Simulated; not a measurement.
**Point defect: B interstitial in AlN**

All numbers below come from an electronic-structure code, DFT PBE, scalar-relativistic, plane waves, PAW. Settings: 420 eV cutoff, 2×2×2 k-mesh, shifted by half a step, Gaussian smearing of 0.01 eV, collinear spin in charge 0, +2 alone.

Host crystal, relaxed:

```yaml
crystal:
  lattice:
    - [3.13021, 0.00000, 0.00000]
    - [-1.56510, 2.71084, 0.00000]
    - [0.00000, 0.00000, 5.01804]
  atoms:
    - { symbol: Al, position: [0.66667, 0.33333, 0.49923] }
    - { symbol: Al, position: [0.33333, 0.66667, 0.99923] }
    - { symbol: N, position: [0.66667, 0.33333, 0.88077] }
    - { symbol: N, position: [0.33333, 0.66667, 0.38077] }
```

Supercell of 48 atoms, rows in host cell vectors: 0 -2 1; 2 2 1; -2 0 1. Atoms relax at the host's cell, keeping the symmetry that the supercell leaves at the site. The cell is small, so energies carry finite-size errors of tenths of an eV. The host's Kohn–Sham gap is 4.03 eV. Atoms are taken from and returned to the elements' standard states. Charged cells are corrected for image charges with the computed static dielectric tensor (mean 8.8) and aligned with the host's potential at far atoms (alignment terms reach 0.19 eV; the program doubts the alignment in some charges, where it is up to 0.16 eV). No band-filling term is added, and the Fermi level counts from the host's valence band top.

Defect: B interstitial set at (0.000, 0.000, 0.208) of the host cell. In charge +3 some atom moved by up to 0.7 Å, so the relaxed defect can differ in kind from the start. Before relaxation its nearest neighbours are 3 N at 2.00 Å, 3 Al at 2.09 Å, 3 Al at 2.32 Å.

```tsv
charge	E_f at the valence band top (eV)	over the neutral state (eV)	moment (μB)	largest move (Å)	atoms near the site
+3	-0.04	-7.56	0.00	0.70	3 N at 1.51 Å
+2	1.34	-6.17	1.00	0.49	3 N at 1.60 Å
+1	3.21	-4.31	0.00	0.37	3 N at 1.69 Å
0	7.52	0.00	1.00	0.44	3 N at 1.90 Å, 3 Al at 2.17 Å, 3 Al at 2.28 Å
```

Among the charges computed the stable one is +3 at the valence band top, changing to +2 at 1.38 eV, changing to +1 at 1.86 eV. Other sites of the defect weren't tried.

Run times: 8 of the runs behind this needed 0.82 s to 2.2 min of wall time each (median 30 s), on 1 to 8 threads of Arm Neoverse V1 or Arm Neoverse V2 (where recorded). Among them: PBE single point (48 atoms), 3.9 s on 4 threads; PBE relaxation (4 runs, 49 atoms), 56 s to 2.2 min each on 4 threads. Launch command of the longest: `dft run input.yaml --threads 4 --pin off --max-ram 6144MiB --backend cpu --events-out ev --progress --plain --runs-dir out`. Each time covers all that its run computed. Some machines were shared, and the program was a development build.
